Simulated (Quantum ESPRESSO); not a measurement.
# Ga (Cmcm) in Quantum ESPRESSO: notebook

Aim: see how the results for Ga move with the level of theory and the settings. Levels: LDA, PBEsol. Tasks: single point, equation of state, band structure.

All numbers are computed with Quantum ESPRESSO 7.5; they aren't measurements. Logs are shortened: lines on timing, memory, paths and dates and some standing lists are left out, and cuts for length are marked.

### 1 The crystal as given

It takes space group Cmcm (No. 63, orthorhombic). Conventional cell: a = 2.900 Å, b = 8.130 Å, c = 3.170 Å, α = 90.00°, β = 90.00°, γ = 90.00°. Ga (site symmetry m2m) is surrounded by 8 Ga at 2.68 to 2.90 Å.

This isn't the form of Ga at room conditions, which is orthorhombic.

### 2 Single point, LDA, 17.56 Å³/atom

The input, pw.in:

```
&CONTROL
  calculation = 'scf'
  prefix = 'pwscf'
  outdir = './tmp'
  pseudo_dir = './pseudo'
  tprnfor = .true.
  tstress = .true.
  disk_io = 'nowf'
/
&SYSTEM
  ibrav = 0
  nat = 2
  ntyp = 1
  ecutwfc = 56
  ecutrho = 448
  nbnd = 27
  occupations = 'smearing'
  smearing = 'fd'
  degauss = 0.00367493
/
&ELECTRONS
  conv_thr = 4d-10
  electron_maxstep = 120
  mixing_beta = 0.5
/
ATOMIC_SPECIES
Ga    69.7230 ga_lda_v1.4.uspp.F.UPF
CELL_PARAMETERS angstrom
   1.4203998576   -3.9820175319    0.0000000000
   1.4203998576    3.9820175319    0.0000000000
   0.0000000000    0.0000000000    3.1052879646
ATOMIC_POSITIONS crystal
Ga     0.1330000000    0.8670000000    0.7500000000
Ga     0.8670000000    0.1330000000    0.2500000000
K_POINTS automatic
10 10 8 0 0 0
```

Potentials or basis: GBRV 1.5 LDA.

On the command line:

```bash
OMP_NUM_THREADS=1 mpirun -n 2 pw.x -nk 2 -in pw.in > pw.out
```

pw.out:

```text
This program is part of the open-source Quantum ESPRESSO suite
     for quantum simulation of materials; please cite
         "P. Giannozzi et al., J. Phys.:Condens. Matter 21 395502 (2009);
         "P. Giannozzi et al., J. Phys.:Condens. Matter 29 465901 (2017);
         "P. Giannozzi et al., J. Chem. Phys. 152 154105 (2020);
     in publications or presentations arising from this work. More details at

     Message from routine setup:
     using ibrav=0 with symmetry is DISCOURAGED, use correct ibrav instead

     K-points division:     npool     =       2
     Subspace diagonalization in iterative solution of the eigenvalue problem:
     a serial algorithm will be used

     G-vector sticks info
     --------------------
     sticks:   dense  smooth     PW     G-vecs:    dense   smooth      PW
     Sum        1437     715    251                37923    13381    2695

     Using Slab Decomposition

     bravais-lattice index     =            0
     lattice parameter (alat)  =       7.9893  a.u.
     unit-cell volume          =     237.0513 (a.u.)^3
     number of atoms/cell      =            2
     number of atomic types    =            1
     number of electrons       =        38.00
     number of Kohn-Sham states=           27
     kinetic-energy cutoff     =      56.0000  Ry
     charge density cutoff     =     448.0000  Ry
     scf convergence threshold =      4.0E-10
     mixing beta               =       0.5000
     number of iterations used =            8  plain     mixing
     Exchange-correlation=  SLA  PZ   NOGX NOGC
                           (   1   1   0   0   0   0   0)

     celldm(1)=   7.989319  celldm(2)=   0.000000  celldm(3)=   0.000000
     celldm(4)=   0.000000  celldm(5)=   0.000000  celldm(6)=   0.000000

     crystal axes: (cart. coord. in units of alat)
               a(1) = (   0.335969  -0.941873   0.000000 )
               a(2) = (   0.335969   0.941873   0.000000 )
               a(3) = (   0.000000   0.000000   0.734499 )

     reciprocal axes: (cart. coord. in units 2 pi/alat)
               b(1) = (  1.488231 -0.530857  0.000000 )
               b(2) = (  1.488231  0.530857 -0.000000 )
               b(3) = ( -0.000000  0.000000  1.361473 )

     PseudoPot. # 1 for Ga read from file:
     ga_lda_v1.4.uspp.F.UPF
     Pseudo is Ultrasoft + core correction, Zval = 19.0
     Generated by new atomic code, or converted to UPF format
     Using radial grid of  871 points,  6 beta functions with:
                l(1) =   0
                l(2) =   0
                l(3) =   1
                l(4) =   1
                l(5) =   2
                l(6) =   2
     Q(r) pseudized with  8 coefficients,  rinner =    1.250   1.250   1.250
                                                       1.250   1.250

     atomic species   valence    mass     pseudopotential
     Ga               19.00    69.72300     Ga( 1.00)

      8 Sym. Ops., with inversion, found ( 4 have fractional translation)

   Cartesian axes

     site n.     atom                  positions (alat units)
         1        Ga     tau(   1) = (   0.3359694   0.6913347   0.5508740  )
         2        Ga     tau(   2) = (   0.3359694  -0.6913347   0.1836247  )

     number of k points=   155  Fermi-Dirac smearing, width (Ry)=  0.0037

     Number of k-points >= 100: set verbosity='high' to print them.

     Dense  grid:    37923 G-vectors     FFT dimensions: (  54,  54,  40)

     Smooth grid:    13381 G-vectors     FFT dimensions: (  40,  40,  30)

     Check: negative core charge=   -0.000001

     Initial potential from superposition of free atoms

     starting charge      36.0000, renormalised to      38.0000
     Starting wfcs are   24 randomized atomic wfcs +    3 random wfcs

     Self-consistent Calculation

     iteration #  1     ecut=    56.00 Ry     beta= 0.50
     Davidson diagonalization with overlap
     ethr =  1.00E-02,  avg # of iterations =  5.6

     total energy              =    -821.13670560 Ry
     estimated scf accuracy    <      18.10162023 Ry

     iteration #  2     ecut=    56.00 Ry     beta= 0.50
     Davidson diagonalization with overlap
     ethr =  1.00E-02,  avg # of iterations =  2.3

     total energy              =    -829.71670396 Ry
     estimated scf accuracy    <       4.48409557 Ry

     iteration #  3     ecut=    56.00 Ry     beta= 0.50
     Davidson diagonalization with overlap
     ethr =  1.00E-02,  avg # of iterations =  2.0

     total energy              =    -829.81956235 Ry
     estimated scf accuracy    <       0.49923829 Ry

     iteration #  4     ecut=    56.00 Ry     beta= 0.50
     Davidson diagonalization with overlap
     ethr =  1.31E-03,  avg # of iterations =  2.0

     total energy              =    -829.94616001 Ry
     estimated scf accuracy    <       0.00254818 Ry

     iteration #  5     ecut=    56.00 Ry     beta= 0.50
     Davidson diagonalization with overlap
     ethr =  6.71E-06,  avg # of iterations =  5.0

     total energy              =    -829.94710665 Ry
     estimated scf accuracy    <       0.00192526 Ry

     iteration #  6     ecut=    56.00 Ry     beta= 0.50
     Davidson diagonalization with overlap
     ethr =  5.07E-06,  avg # of iterations =  2.0

     total energy              =    -829.94731782 Ry
     estimated scf accuracy    <       0.00008218 Ry

     iteration #  7     ecut=    56.00 Ry     beta= 0.50
     Davidson diagonalization with overlap
     ethr =  2.16E-07,  avg # of iterations =  3.9

     total energy              =    -829.94735729 Ry
     estimated scf accuracy    <       0.00001886 Ry

     iteration #  8     ecut=    56.00 Ry     beta= 0.50
     Davidson diagonalization with overlap
     ethr =  4.96E-08,  avg # of iterations =  2.3

     total energy              =    -829.94736131 Ry
     estimated scf accuracy    <       0.00000006 Ry

     iteration #  9     ecut=    56.00 Ry     beta= 0.50
     Davidson diagonalization with overlap
     ethr =  1.53E-10,  avg # of iterations =  3.4

     total energy              =    -829.94736139 Ry
     estimated scf accuracy    <          3.4E-09 Ry

     iteration # 10     ecut=    56.00 Ry     beta= 0.50
     Davidson diagonalization with overlap
     ethr =  9.03E-12,  avg # of iterations =  3.2

     End of self-consistent calculation

     Number of k-points >= 100: set verbosity='high' to print the bands.

     the Fermi energy is    11.8778 ev

!    total energy              =    -829.94736139 Ry
     estimated scf accuracy    <          1.9E-10 Ry
     smearing contrib. (-TS)   =      -0.00020481 Ry
     internal energy E=F+TS    =    -829.94715658 Ry

     The total energy is F=E-TS. E is the sum of the following terms:
     one-electron contribution =    -660.61274700 Ry
     hartree contribution      =     346.51531054 Ry
     xc contribution           =     -95.46876782 Ry
     ewald contribution        =    -420.38095230 Ry

     convergence has been achieved in  10 iterations

     Forces acting on atoms (cartesian axes, Ry/au):

     atom    1 type  1   force =    -0.00000000   -0.00862341    0.00000000
     atom    2 type  1   force =     0.00000000    0.00862341    0.00000000

     Total force =     0.012195     Total SCF correction =     0.000004

     Computing stress (Cartesian axis) and pressure

          total   stress  (Ry/bohr**3)                   (kbar)     P=       -7.42
  -0.00019821   0.00000000   0.00000000          -29.16        0.00        0.00
  -0.00000000  -0.00002858   0.00000000           -0.00       -4.20        0.00
   0.00000000   0.00000000   0.00007549            0.00        0.00       11.10

=------------------------------------------------------------------------------=
   JOB DONE.
=------------------------------------------------------------------------------=
```

Wall time 78 s (2 MPI ranks of Arm Neoverse V1, shared host); peak memory 0.34 GiB.

Results:

```
Free energy            : -11292.0091 eV
Pressure               : -0.7 GPa
Largest force          : 0.222 eV/Å
Band gap on the k mesh : none (metal or under the smearing width)
```

### 3 Single point, LDA, 17.94 Å³/atom

Edit pw.in of step 2 so:

```diff
@@ -28,5 +28,5 @@
 CELL_PARAMETERS angstrom
-   1.4203998576   -3.9820175319    0.0000000000
-   1.4203998576    3.9820175319    0.0000000000
-   0.0000000000    0.0000000000    3.1052879646
+   1.4304030031   -4.0100608329    0.0000000000
+   1.4304030031    4.0100608329    0.0000000000
+   0.0000000000    0.0000000000    3.1271569103
 ATOMIC_POSITIONS crystal
```

Potentials or basis: GBRV 1.5 LDA.

On the command line:

```bash
OMP_NUM_THREADS=1 mpirun -n 2 pw.x -nk 2 -in pw.in > pw.out
```

Run time: 87 s. Hardware: 2 MPI ranks of Arm Neoverse V1, shared host; peak memory 0.34 GiB.

Results (log left out):

```yaml
Free_energy: -11292.0034 eV
Pressure: -1.9 GPa
Largest_force: 0.214 eV/Å
Band_gap_on_the_k_mesh: none (metal or under the smearing width)
```

### 4 Single point, LDA, 18.31 Å³/atom

Edit pw.in of step 3 so:

```diff
@@ -28,5 +28,5 @@
 CELL_PARAMETERS angstrom
-   1.4304030031   -4.0100608329    0.0000000000
-   1.4304030031    4.0100608329    0.0000000000
-   0.0000000000    0.0000000000    3.1271569103
+   1.4402681631   -4.0377172988    0.0000000000
+   1.4402681631    4.0377172988    0.0000000000
+   0.0000000000    0.0000000000    3.1487241912
 ATOMIC_POSITIONS crystal
```

On the command line:

```bash
OMP_NUM_THREADS=1 mpirun -n 2 pw.x -nk 2 -in pw.in > pw.out
```

Run time: 80 s. Hardware: 2 MPI ranks of Arm Neoverse V1, shared host; peak memory 0.36 GiB.

It converged, with:

```yaml
Free_energy: -11291.9920 eV
Pressure: -3.1 GPa
Largest_force: 0.206 eV/Å
Band_gap_on_the_k_mesh: none (metal or under the smearing width)
```

### 5 Single point, LDA, 18.68 Å³/atom

Edit pw.in of step 4 so:

```diff
@@ -28,5 +28,5 @@
 CELL_PARAMETERS angstrom
-   1.4402681631   -4.0377172988    0.0000000000
-   1.4402681631    4.0377172988    0.0000000000
-   0.0000000000    0.0000000000    3.1487241912
+   1.4500000000   -4.0650000000    0.0000000000
+   1.4500000000    4.0650000000    0.0000000000
+   0.0000000000    0.0000000000    3.1700000000
 ATOMIC_POSITIONS crystal
```

On the command line:

```bash
OMP_NUM_THREADS=1 mpirun -n 2 pw.x -nk 2 -in pw.in > pw.out
```

It took 73 s on 2 MPI ranks of Arm Neoverse V1, shared host; peak memory 0.36 GiB.

Results (log left out):

```
Free energy            : -11291.9758 eV
Pressure               : -4.1 GPa
Largest force          : 0.199 eV/Å
Band gap on the k mesh : none (metal or under the smearing width)
```

### 6 Single point, LDA, 19.06 Å³/atom

Edit pw.in of step 5 so:

```diff
@@ -28,5 +28,5 @@
 CELL_PARAMETERS angstrom
-   1.4500000000   -4.0650000000    0.0000000000
-   1.4500000000    4.0650000000    0.0000000000
-   0.0000000000    0.0000000000    3.1700000000
+   1.4596029289   -4.0919213144    0.0000000000
+   1.4596029289    4.0919213144    0.0000000000
+   0.0000000000    0.0000000000    3.1909939893
 ATOMIC_POSITIONS crystal
```

Potentials or basis: GBRV 1.5 LDA.

On the command line:

```bash
OMP_NUM_THREADS=1 mpirun -n 2 pw.x -nk 2 -in pw.in > pw.out
```

Run time: 81 s. Hardware: 2 MPI ranks of Arm Neoverse V1, shared host; peak memory 0.36 GiB.

The run converged. Its results:

| Quantity | Value |
| --- | --- |
| Free energy | -11291.9553 eV |
| Pressure | -5.0 GPa |
| Largest force | 0.190 eV/Å |
| Band gap on the k mesh | none (metal or under the smearing width) |

### 7 Single point, LDA, 19.43 Å³/atom

Edit pw.in of step 6 so:

```diff
@@ -28,5 +28,5 @@
 CELL_PARAMETERS angstrom
-   1.4596029289   -4.0919213144    0.0000000000
-   1.4596029289    4.0919213144    0.0000000000
-   0.0000000000    0.0000000000    3.1909939893
+   1.4690811355   -4.1184929765    0.0000000000
+   1.4690811355    4.1184929765    0.0000000000
+   0.0000000000    0.0000000000    3.2117153101
 ATOMIC_POSITIONS crystal
```

On the command line:

```bash
OMP_NUM_THREADS=1 mpirun -n 2 pw.x -nk 2 -in pw.in > pw.out
```

Run time: 89 s. Hardware: 2 MPI ranks of Arm Neoverse V1, shared host; peak memory 0.38 GiB.

The run converged. Its results:

```
Free energy            : -11291.9312 eV
Pressure               : -5.6 GPa
Largest force          : 0.181 eV/Å
Band gap on the k mesh : none (metal or under the smearing width)
```

### 8 Single point, LDA, 19.81 Å³/atom

Edit pw.in of step 7 so:

```diff
@@ -28,5 +28,5 @@
 CELL_PARAMETERS angstrom
-   1.4690811355   -4.1184929765    0.0000000000
-   1.4690811355    4.1184929765    0.0000000000
-   0.0000000000    0.0000000000    3.2117153101
+   1.4784385925   -4.1447261231    0.0000000000
+   1.4784385925    4.1447261231    0.0000000000
+   0.0000000000    0.0000000000    3.2321726471
 ATOMIC_POSITIONS crystal
```

On the command line:

```bash
OMP_NUM_THREADS=1 mpirun -n 2 pw.x -nk 2 -in pw.in > pw.out
```

Run time: 89 s. Hardware: 2 MPI ranks of Arm Neoverse V1, shared host; peak memory 0.38 GiB.

The run converged. Its results:

| Item | Value |
| --- | --- |
| Free energy | -11291.9039 eV |
| Pressure | -6.2 GPa |
| Largest force | 0.171 eV/Å |
| Band gap on the k mesh | none (metal or under the smearing width) |

### 9 Equation of state, LDA

Potentials or basis: GBRV 1.5 LDA.

This step only gathers the single runs of the series.

Results:

| Item | Value |
| --- | --- |
| Equilibrium volume | 17.41 Å³/atom (rough: see the caveat) |
| Bulk modulus at fixed shape and positions | 68 GPa (rough) |

Energy against volume, from the lowest point:
```csv
volume (Å³/atom),energy (meV/atom)
17.564,0.00
17.937,2.87
18.311,8.55
18.685,16.65
19.058,26.88
19.432,38.96
19.806,52.62
```

Caveat: the minimum lies near or beyond the end of the volumes run; the cell was scaled at fixed shape and fractional positions, which overstates the stiffness of a crystal with free parameters, most of all of layers and chains.

[end of part 1 of 2]
